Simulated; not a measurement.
**AlGaP2: from supercell energies to defect levels (Sc on the Ga site)**

All numbers below come from an electronic-structure code, DFT PBE, scalar-relativistic, plane waves, PAW. Settings: 420 eV cutoff, 2×2×2 k-mesh, Gaussian smearing of 0.01 eV, collinear spin in charge +1, -1 alone.

Host crystal, relaxed:

```
Al Ga P
1.0
     3.89608    0.00000    0.00000
     0.00000    3.89608    0.00000
     0.00000    0.00000    5.50200
Al Ga P
1 1 2
Direct
  0.50000 0.50000 0.50000
  0.00000 0.00000 0.00000
  0.00000 0.50000 0.25116
  0.50000 0.00000 0.74884
```

The Sc on the Ga site was set at (0.000, 0.000, 0.000) of the host cell, in a supercell of 32 sites (668 Å³), relaxed at fixed cell in each charge q. The host's Kohn–Sham gap is 1.63 eV and its static dielectric constant 11.6 (mean). For each charge: the supercell's free energy over the neutral one with q electrons exchanged at the valence band top, F(q) − F(0) + qE_v; the image-charge term; and the term that aligns the potential far from the defect with the host's.

```tsv
q	F(q) − F(0) + qE_v (eV)	image charge (eV)	alignment (eV)
+1	0.067	0.205	0.025
0	0.000	0.000	0.000
-1	1.602	0.205	-0.145
```

Task: Add the terms and find the levels between neighbouring charges, ε(q/q′) = [A(q′) − A(q)]/(q − q′), with and without the two corrections.

Result: A(q): 0.297 eV for +1, 0.000 eV for 0, 1.662 eV for -1.
| level | corrected (eV over E_v) | uncorrected (eV) |
| --- | --- | --- |
| (+1/0) | -0.30 | -0.07 |
| (0/-1) | 1.66 | 1.60 |

As a check, a point charge in a simple cubic cell of this volume has q²αe²/(2εL) = 0.202 q² eV (e² = 14.40 eV Å, α = 2.837, L = 8.74 Å); the shape of the real cell can change it somewhat. The term grows as q², so it pushes donor levels down and acceptor levels up. The program doubts the alignment for q = +1, -1, so levels beside it are uncertain by about that term.

Task: Which of these charges is lowest with the Fermi level at the valence band top, at mid-gap and at the conduction band bottom?

Result: The line A(q) + qE_F that lies lowest gives the charge: 0 at E_F = 0.00 eV, 0 at E_F = 0.82 eV, 0 at E_F = 1.63 eV. (+1/0) and (0/-1) fall outside this Kohn–Sham gap, so the change of charge isn't reached within it; the real gap is usually wider and may hold a localised level, while a level that comes from a carrier in the host's bands only marks the band edge and moves with it. In charge +1, -1 the cell has partly filled levels, from a carrier spread over the host's bands, a defect level that the small cell broadens into a band, or a degenerate defect level that the symmetric start can't split, so the levels beside it are doubtful. In charge +1 the extra carrier may sit in the host's bands, sampled away from their edge; a term of -0.30 eV would put the level beside it at that edge (it also undoes corrections that don't apply to a spread carrier) and isn't included above. In charge -1 the extra carrier may sit in the host's bands, sampled away from their edge; a term of -0.03 eV would put the level beside it at that edge (it also undoes corrections that don't apply to a spread carrier) and isn't included above. Charges beyond those computed could lie lower near the band edges.

Task: The neutral defect forms at -0.62 eV with atoms taken from and returned to the elements. What are the formation energies at those three Fermi levels, and what share of sites would hold the defect at 1200 K with E_F at mid-gap, if the host still stood at that temperature?

Result: E_f = E_f(0) + A(q) + qE_F = -0.62, -0.62, -0.62 eV. With E_f this low the dilute formula fails: it would go in as a solid solution, not as isolated defects, or these chemical potentials lie outside the host's range of stability. Both elements stand at their elemental potentials, a limit that the host or competing compounds often put out of reach. The small cell and the narrow Kohn–Sham gap leave errors of tenths of an eV or more.

Cost: 4 runs of about 8.9 core-minutes in all, on Arm Neoverse V1 (shared hosts).